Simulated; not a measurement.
Runs of the program on GdCu. The structure is cubic, space group Pm-3m (No. 221). The conventional cell has a = 3.502 Å, b = 3.502 Å, c = 3.502 Å, α = 90.00°, β = 90.00°, γ = 90.00°. Gd (site symmetry m-3m) has 8 Cu at 3.03 Å as nearest neighbours. Around Cu (site symmetry m-3m) lie 8 Gd at 3.03 Å.

| spin | k mesh | gap on the mesh (eV) | pressure (GPa) | moment (μB) |
| --- | --- | --- | --- | --- |
| collinear, antiferromagnetic start | 8 × 8 × 8 | none | 0.5 | 7.14 |
| off | 8 × 8 × 8 | none | (a) | - |
| collinear, ferromagnetic start | 8 × 8 × 8 | none | 0.5 | 7.14 |
| non-collinear, random start | 6 × 6 × 6 | none | 0.9 | 7.03 |
| collinear, ferrimagnetic start | 8 × 8 × 8 | none | 0.5 | 7.14 |

Alike in all rows: task single point; level PBE; potentials or basis built-in PAW; cell as given; cutoff (eV) 420; smearing fermi-dirac 0.05 eV.

Estimate the missing entries.

(a) -0.9.

Caveats: without U or exact exchange the f levels are misplaced, which can close gaps and shift moments and volumes; spin-orbit coupling is left out, which moves the levels of the heavy elements (some runs).

A k mesh can miss the band edges, and the runs leave out spin-orbit coupling on Gd.

A gap of «none» marks a metal or a gap under the smearing width.

Run times: 5 timed runs behind this (PBE single point; inputs of 2 atoms) took 1.6 to 5.8 s of wall time each (median 4.1 s), on 2 threads of Intel Xeon Platinum 8259CL (Skylake/Cascade Lake). Launch command: `dft run input.yaml --threads 2 --pin off --max-ram 5632MiB --backend cpu --events-out ev --progress --plain --runs-dir out`. The hosts were shared with other jobs. The program was a development build.
